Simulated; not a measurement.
**Si: Lu on a Si site**

Level of theory: PBEsol, collinear spin where a state has unpaired electrons to hold, scalar-relativistic; plane waves to 420 eV (PAW set soft_2), k-mesh 2×2×2 shifted by half a step.

The relaxed host crystal (Kohn–Sham gap 0.46 eV over the whole zone):

```xyz
2
Lattice="0.0000 2.7169 2.7169 2.7169 0.0000 2.7169 2.7169 2.7169 0.0000" Properties=species:S:1:pos:R:3 pbc="T T T"
Si    1.3585    1.3585    1.3585
Si    0.0000    0.0000    0.0000
```

Supercell of 32 atoms, rows of the matrix [[-1,-1,-1],[-1,-1,3],[-1,3,-1]] times the cell vectors; Lu on a Si site at (0.250, 0.250, 0.250) in fractions of the cell above. Atoms are relaxed at the host's cell; charged cells sit in a uniform background.

Distances from the Lu atom (Å), by shell of the perfect crystal:

| shell | perfect crystal | charge 0 | charge -1 |
| --- | --- | --- | --- |
| 4 Si | 2.35 | 2.68 | 2.65 |

```csv
charge,moment of the cell (μB),moment on Lu (μB),4f electrons on Lu,gap of the cell on the mesh (eV),carriers
0,1.00,0.09,14.0,0.00,in a band of the host or near its edge
-1,0.00,0.00,–,0.56,none in the bands
```

On this mesh the host's own supercell has a gap of 1.27 eV.

At charge 0 a carrier lies in a band of the host or at its edge (levels aligned by the semicore states), so it isn't shown to be bound to the defect (semilocal functionals spread carriers too far and can miss a bound one), and no level is taken from that state.

No formation energy is given, since the neutral cell holds a carrier in a band.

Relaxed cell at charge -1:

```
Si Lu_Si charge -1
1.0
    -5.4338   -5.4338   -5.4338
     5.4338    5.4338   -5.4338
     5.4338   -5.4338    5.4338
Lu Si
1 31
Direct
  0.5000 0.7500 0.5000
  0.5000 0.4962 0.7536
  0.2462 0.7500 0.7536
  0.5000 0.2500 0.0000
  0.2464 0.4964 0.9926
  0.0000 0.7500 0.0000
  0.5000 0.0036 0.2462
  0.2464 0.2426 0.2464
  0.9926 0.4964 0.2464
  0.7536 0.7500 0.2462
  0.2462 0.0036 0.5000
  0.0000 0.2500 0.5000
  0.7536 0.4962 0.5000
  0.0074 0.0038 0.7538
  0.7538 0.2574 0.7538
  0.7538 0.0038 0.0074
  0.7812 0.7500 0.5000
  0.7527 0.5040 0.7527
  0.5000 0.7500 0.7812
  0.7460 0.2488 0.9988
  0.5000 0.4973 0.0012
  0.2473 0.7500 0.0012
  0.7527 0.0027 0.2540
  0.5000 0.2512 0.2473
  0.2188 0.4688 0.2188
  0.0012 0.7500 0.2473
  0.5000 0.0312 0.5000
  0.2473 0.2512 0.5000
  0.0012 0.4973 0.5000
  0.2540 0.0027 0.7527
  0.9988 0.2488 0.7460
  0.9988 0.9960 0.9988
```

Caveats: semilocal functionals make gaps too small, which shifts levels too; small supercell, so energies and levels can be off by tenths of an eV; the atoms kept the symmetry of the start, so a distorted state could lie lower.

Cost: 6 of the runs behind this took 0.85 to 38 s of wall time each (median 2.1 s), on 8 threads of Arm Neoverse V1. For example: PBEsol cell relaxation (2 atoms), 0.85 s; PBEsol single point (32 atoms), 1.9 s; PBEsol phonon run, 2.4 s; PBEsol relaxation (2 runs, 32 atoms), 13 to 38 s each. Launch command: `dft run input.yaml --threads 8 --pin off --max-ram 16384MiB --backend cpu --events-out ev --progress --plain --runs-dir out`. Each time covers all that its run computed. The machines were shared, so the times are rough. The program was a development build.
